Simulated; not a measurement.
# Density of states of Sr2HN

```xyz
4
Lattice="1.9067 1.1009 6.3023 -1.9067 1.1009 6.3023 0.0000 -2.2017 6.3023" Properties=species:S:1:pos:R:3 pbc="T T T"
Sr    0.0000    0.0000   14.3929
Sr    0.0000    0.0000    4.5139
H     0.0000    0.0000    0.0000
N     0.0000    0.0000    9.4534
```

The cell is the one relaxed in the Materials Project (mp-690794), not relaxed further here; entries there can be hypothetical.

These are results of DFT, PBEsol, all-electron LAPW, scalar-relativistic, not measurements.

Settings: a Γ-centred 9×9×9 k mesh, Fermi–Dirac smearing of 0.01 eV, basis error target 0.5 meV/atom, no spin polarisation.

Question: Which of the resolved shells contributes most in the top eV of the valence band?

Answer: N 2p, with 79 % of all states there; Sr 5s follows with 6 %.

Question: Tabulate the density of states.

Answer: States per eV and cell, averaged over 0.6 eV, from -4.1 to 3.5 eV, with energies (bin centres) from the valence-band top; empty bins are left out. The partial columns, the largest 4 alone, are projections on Löwdin-orthogonalised atomic shells (those that the program's projection atoms carry: the occupied ones and, for some elements, an empty d or f shell; other empty shells have no column), summed over atoms of an element. Weights on diffuse s and p shells depend on that basis and aren't pure angular character.
```json
{"E (eV)": "-3.9", "total": "0.04", "N 2p": "0.00", "H 1s": "0.02", "Sr 5s": "0.02", "Sr 4p": "0.00"}
{"E (eV)": "-3.3", "total": "1.14", "N 2p": "0.04", "H 1s": "0.67", "Sr 5s": "0.34", "Sr 4p": "0.03"}
{"E (eV)": "-2.7", "total": "2.15", "N 2p": "0.05", "H 1s": "1.71", "Sr 5s": "0.26", "Sr 4p": "0.04"}
{"E (eV)": "-1.5", "total": "0.14", "N 2p": "0.08", "H 1s": "0.00", "Sr 5s": "0.04", "Sr 4p": "0.00"}
{"E (eV)": "-0.9", "total": "3.16", "N 2p": "2.14", "H 1s": "0.13", "Sr 5s": "0.56", "Sr 4p": "0.05"}
{"E (eV)": "-0.3", "total": "6.71", "N 2p": "5.62", "H 1s": "0.12", "Sr 5s": "0.15", "Sr 4p": "0.11"}
{"E (eV)": "2.1", "total": "2.05", "N 2p": "0.09", "H 1s": "0.03", "Sr 5s": "0.51", "Sr 4p": "0.01"}
{"E (eV)": "2.7", "total": "2.79", "N 2p": "0.14", "H 1s": "0.04", "Sr 5s": "0.44", "Sr 4p": "0.01"}
{"E (eV)": "3.3", "total": "1.61", "N 2p": "0.08", "H 1s": "0.02", "Sr 5s": "0.25", "Sr 4p": "0.00"}
```

The run behind this (4 atoms in its input) took 81 s on one thread of Arm Neoverse V2. Launch command: `dft run input.yaml --threads 1 --pin off --max-ram 4096MiB --backend cpu --events-out ev --progress --plain --runs-dir out`. The host was shared with other jobs. The program was a development build.
